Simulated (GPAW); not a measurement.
The system is CSO.

```
CELL_PARAMETERS angstrom
3.29399 1.90179 2.02352
-3.29399 1.90179 2.02352
0.00000 -3.80357 2.02352
ATOMIC_POSITIONS crystal
S 0.54100 0.54100 0.54100
O 0.99149 0.99149 0.99149
C 0.79770 0.79770 0.79770
```

The cell comes from a database or a generator and needn't be the stable form of this composition.

Base run:

- Program: GPAW 26.7.0
- Functional: LDA
- Potentials or basis: the program's PAW data sets (release 1.2.1) made for this functional
- Cutoff: 600 eV
- Basis: pw
- k mesh: 5 × 5 × 5
- Occupations: fermi-dirac, width 0.05 eV
- Spin: no spin polarisation

Its results: band gap on the k mesh 4.83 eV, indirect (least direct gap 4.96 eV); pressure -3.4 GPa; largest force 1.157 eV/Å.

Problem. The run is repeated on the same cell with these changes: functional from LDA to r2SCAN; potentials or basis from the program's PAW data sets (release 1.2.1) made for this functional to GPAW PAW data sets (gpaw-data 1.2.1). What comes out?

Solution. Band gap on the k mesh 5.41 eV, indirect (least direct gap 5.52 eV); pressure -2.7 GPa; largest force 1.363 eV/Å.

Caveats: the cutoff is short for stress and forces, so pressures can be off by a GPa or more; an odd mesh through Γ misses points on the zone boundary, where band edges often lie; the PAW data sets were made with another functional, which shifts forces and pressure a little (some runs).

Wall-clock times with 3 atoms in the input: LDA single point, 13 s on one thread of Arm Neoverse V1; r2SCAN single point, 14 s on one thread of AMD EPYC 9R45 (Zen 5). This isn't a like-for-like benchmark. The hosts were shared, so the times are rough.
